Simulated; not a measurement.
**MgSe under changes of volume**

One of the cells (26.170 Å³/atom); the others are scaled copies at fixed shape and fractional positions:

```xyz
2
Lattice="0.0000 2.9689 2.9689 2.9689 0.0000 2.9689 2.9689 2.9689 0.0000" Properties=species:S:1:pos:R:3 pbc="T T T"
Se    4.4534    4.4534    4.4534
Mg    0.0000    0.0000    0.0000
```

The cell comes from a database or a generator and needn't be the stable form of this composition.

```yaml
Program: an electronic-structure code
Functional: PBEsol
Potentials_or_basis: all-electron LAPW, scalar-relativistic
Cutoff: 226 eV (chosen from the basis error)
Basis_error_allowed: 0.001 eV/atom
k_mesh: 8 × 8 × 8
Occupations: fermi-dirac, width 0.05 eV
Spin: no spin polarisation
```

| volume (Å³/atom) | energy over the lowest point (meV/atom) | pressure (GPa) | gap on the mesh (eV) |
| --- | --- | --- | --- |
| 24.600 | 15.14 | 3.3 | 2.79 |
| 25.123 | 6.42 | 2.1 | 2.69 |
| 25.646 | 1.50 | 1.0 | 2.60 |
| 26.170 | 0.00 | 0.0 | 2.52 |
| 26.693 | ? | ? | ? |
| 27.216 | 6.00 | -1.7 | 2.36 |
| 27.740 | 12.94 | -2.5 | 2.28 |

What does the run at 26.693 Å³/atom give?

Energy over the lowest point 1.60 meV/atom; pressure -0.9 GPa; gap on the mesh 2.44 eV.

Worked out: A Birch-Murnaghan fit of order 3 (a polynomial in V^(-2/3)) to the other rows has its minimum at 26.15 Å³/atom with B0 = V·E''(V) = 48 GPa and B' = 4.1. It gives 1.60 meV/atom at 26.693 Å³/atom, against the run's 1.60, and -dE/dV = -0.9 GPa, against -0.9. A straight line through the other rows of the gap, of slope -4.2 eV per unit of ln V (its deformation potential), gives 2.44 eV, against the run's 2.44.

Energies are extrapolated to zero smearing.

Spin-orbit coupling on Se is left out.

Cost: 7 timed runs behind this (PBEsol single point; inputs of 2 atoms) took 8.4 to 13 s of wall time each (median 11 s), on one thread of Intel Xeon at 2.7 GHz. Launch command: `dft run input.yaml --threads 1 --pin off --max-ram 3072MiB --backend cpu --events-out ev --progress --plain --runs-dir out`. The hosts were shared, and the program was a development build.
